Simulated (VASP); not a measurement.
# GaSe2 in VASP: notebook, part 2 of 2

VASP 6.6.1.

### Step 4. Single point, PBE

This run uses another cell than the first one, of 64.48 Å³/atom, 0.748 times its volume.

INCAR reads:

```
  PREC = Accurate
  ENCUT = 500
  EDIFF = 1E-7
  ISMEAR = 1
  SIGMA = 0.1
  LREAL = F
  LASPH = T
  NELM = 120
  ALGO = Normal
  ISIF = 2
  LWAVE = F
  LCHARG = F
  LDIPOL = T
  IDIPOL = 3
  DIPOL = 0.5 0.5 0.500
  GGA = PE
  NBANDS = 39
  LVHAR = T
  LVACPOTAV = T
```

KPOINTS reads:

```
Automatic mesh
0
Gamma
  6 4 1
```

POSCAR reads:

```
GaSe2
1.0
    3.8574564400      0.0000000000      0.0000000000
    0.0000000000      5.6234556600      0.0000000000
    0.0000000000      0.0000000000     17.8337154600
Se Ga
4 2
Direct
    0.9999999950      0.2591136050      0.3364413863
    0.5000000000      0.7364251100      0.4419099943
    0.0000000000      0.2364251100      0.5580900068
    0.4999999950      0.7591136050      0.6635586083
    0.0000000050      0.0090180850      0.4411840198
    0.5000000000      0.5090180800      0.5588159846
```

Run with:

```
$ cat potpaw_PBE.64/Se/POTCAR potpaw_PBE.64/Ga_d/POTCAR > POTCAR
$ mpirun -np 1 vasp_std > vasp.out
```

Run time: 2.7 min. Hardware: 1 thread of Intel Xeon Platinum 8488C (Sapphire Rapids), shared host; peak memory 0.45 GiB.

These settings aren't checked as converged: the numbers below hold their error.

What came out:

- Free energy: -20.6328 eV
- Largest force: 0.682 eV/Å
- Band gap on the k mesh: none (metal or under the smearing width)
- Work function of the upper face: 6.26 eV
- Work function of the lower face: 6.26 eV

### Step 5. Single point, PBE

This run uses another cell than the first one, of 42.78 Å³/atom, 0.497 times its volume.

INCAR reads:

```
  PREC = Accurate
  ENCUT = 400
  EDIFF = 1E-7
  ISMEAR = 1
  SIGMA = 0.1
  LREAL = F
  LASPH = T
  NELM = 120
  ALGO = Normal
  ISIF = 2
  LWAVE = F
  LCHARG = F
  GGA = PE
  NBANDS = 39
  LVHAR = T
  LVACPOTAV = T
  IDIPOL = 3
```

KPOINTS reads:

```
Automatic mesh
0
Gamma
  11 7 1
```

POSCAR reads:

```
GaSe2
1.0
    3.8574564400      0.0000000000      0.0000000000
    0.0000000000      5.6234556600      0.0000000000
    0.0000000000      0.0000000000     11.8337154600
Se Ga
4 2
Direct
    0.9999999950      0.2591136050      0.2535129361
    0.5000000000      0.7364251100      0.4124568581
    0.0000000000      0.2364251100      0.5875431436
    0.4999999950      0.7591136050      0.7464870557
    0.0000000050      0.0090180850      0.4113627957
    0.5000000000      0.5090180800      0.5886372109
```

Potentials or basis: VASP PAW PBE potentials, release 64 (Se, Ga_d).

Run with:

```
$ cat potpaw_PBE.64/Se/POTCAR potpaw_PBE.64/Ga_d/POTCAR > POTCAR
$ mpirun -np 1 vasp_std > vasp.out
```

OUTCAR:

```text
PREC = Accurate
   ENCUT = 400
   EDIFF = 1E-7
   ISMEAR = 1
   LREAL = F
   LASPH = T
   NELM = 120
   ISIF = 2
   GGA = PE

 Found     24 irreducible k-points:

 Following reciprocal coordinates:
            Coordinates               Weight
  0.000000  0.000000  0.000000      1.000000
  0.090909  0.000000  0.000000      2.000000
  0.181818  0.000000  0.000000      2.000000
  0.272727  0.000000  0.000000      2.000000
  0.363636  0.000000  0.000000      2.000000
  0.454545  0.000000  0.000000      2.000000
   k-points           NKPTS =     24   k-points in BZ     NKDIM =     24   number of bands    NBANDS=     39
   number of dos      NEDOS =    301   number of ions     NIONS =      6
   total plane-waves  NPLWV =  89600
   dimension x,y,z NGX =    28 NGY =   40 NGZ =   80
   dimension x,y,z NGXF=    56 NGYF=   80 NGZF=  160
   ions per type =               4   2
   NGX,Y,Z   is equivalent  to a cutoff of  12.07, 11.83, 11.24 a.u.
   NGXF,Y,Z  is equivalent  to a cutoff of  24.13, 23.65, 22.48 a.u.
 SYSTEM =  unknown system
   PREC   = accura    normal or accurate (medium, high low for compatibility)
   ISTART =      0    job   : 0-new  1-cont  2-samecut
   ICHARG =      2    charge: 1-file 2-atom 10-const
[... 64 lines left out ...]
  band No.  band energies     occupation
      1     -15.8944      2.00000
      2     -15.7790      2.00000
      3     -15.7445      2.00000
      4     -15.6962      2.00000
      5     -15.6895      2.00000
      6     -15.6713      2.00000
[... 229 lines left out ...]
     36       6.7337      0.00000
     37       6.7484      0.00000

 [... further k-points ...]

 [bands above 37 left out]

------------------------ aborting loop because EDIFF is reached ----------------------------------------

 dipolmoment           0.000000      0.000000      0.000002 electrons x Angstroem

  FORCE on cell =-STRESS in cart. coord.  units (eV):
  Direction    XX          YY          ZZ          XY          YZ          ZX
  --------------------------------------------------------------------------------------
  -------------------------------------------------------------------------------------
  Total       -3.6154760      0.1002261      2.0008213      0.0000000      0.0000000      0.0000000
  in kB      -22.5657949      0.6255555     12.4880165      0.0000000      0.0000000      0.0000000
  external PRESSURE =      -3.1507409 kB  Pullay stress =       0.0000000 kB

 VOLUME and BASIS-vectors are now :
 -----------------------------------------------------------------------------
  energy-cutoff  :      400.00
  volume of cell :      256.70
      direct lattice vectors                 reciprocal lattice vectors
     3.857456440  0.000000000  0.000000000     0.259238183  0.000000000  0.000000000
     0.000000000  5.623455660  0.000000000     0.000000000  0.177826600  0.000000000
     0.000000000  0.000000000 11.833715460     0.000000000  0.000000000  0.084504313

 POSITION                                       TOTAL-FORCE (eV/Angst)
 -----------------------------------------------------------------------------------
      3.85746      1.45711      3.00000         0.000000      0.045097     -0.078904
      1.92873      4.14125      4.88090         0.000000     -0.195734     -0.610408
      0.00000      1.32953      6.95282         0.000000     -0.195734      0.610408
      1.92873      4.26884      8.83372         0.000000      0.045097      0.078904
      0.00000      0.05071      4.86795         0.000000      0.150637     -0.195013
      1.92873      2.86244      6.96577         0.000000      0.150637      0.195013
 -----------------------------------------------------------------------------------
    total drift:                                0.000020     -0.001177      0.000057

  FREE ENERGIE OF THE ION-ELECTRON SYSTEM (eV)
  ---------------------------------------------------
  free  energy   TOTEN  =       -20.6582285180 eV

  energy  without entropy=      -20.6481125937  energy(sigma->0) =      -20.65485654
```

Run time: 2 min. Hardware: 1 thread of Intel Xeon Platinum 8488C (Sapphire Rapids), shared host; peak memory 0.35 GiB.

The run converged, but some of its settings lie outside the range that counts as converged, so its numbers aren't taken as properties of the slab.

What came out:

| Property | Result |
| --- | --- |
| Free energy | -20.6582 eV |
| Largest force | 0.641 eV/Å |
| Band gap on the k mesh | none (metal or under the smearing width) |
